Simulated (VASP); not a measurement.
A run of VASP 6.6.1 is set up as follows.

INCAR

```
PREC = Accurate
ENCUT = 520
EDIFF = 1E-8
ISMEAR = -1
SIGMA = 0.08
LREAL = False
LASPH = True
NELM = 100
ALGO = Normal
ISIF = 2
LWAVE = False
LCHARG = False
GGA = PS
LEFG = True
NBANDS = 18
```

Contents of KPOINTS:

```
regular mesh
0
Gamma
  9 9 9
```

POSCAR

```
CaHg
1.0
    3.7167262820      0.0000000000      0.0000000000
    0.0000000000      3.7167262820      0.0000000000
    0.0000000000      0.0000000000      3.7167262820
Ca Hg
1 1
Direct
    0.0000000000      0.0000000000      0.0000000000
    0.5000000000      0.5000000000      0.5000000000
```

Potentials or basis: VASP PAW PBE potentials, release 64 (Ca_sv, Hg).

Launch:

```console
$ cat potpaw_PBE.64/Ca_sv/POTCAR potpaw_PBE.64/Hg/POTCAR > POTCAR
$ mpirun -np 1 vasp_std > vasp.out
```

Predict the band gap on the k mesh.

none (metal or under the smearing width).

What does it give for the pressure?

0.2 GPa.

Electric field gradients, principal values (V/Å²):
```tsv
atom	Vxx	Vyy	Vzz
1 Ca	0.000	0.000	0.000
2 Hg	0.000	0.000	0.000
```

Caveat: the PAW data sets were made with another functional, which shifts forces and pressure a little. Spin-orbit coupling is left out, which matters for the levels of Hg.

The VASP run behind this (2 atoms in its input) needed 42 s of wall time on one MPI rank of Intel Xeon Platinum 8488C (Sapphire Rapids). The host was shared with other jobs, which can slow a run.
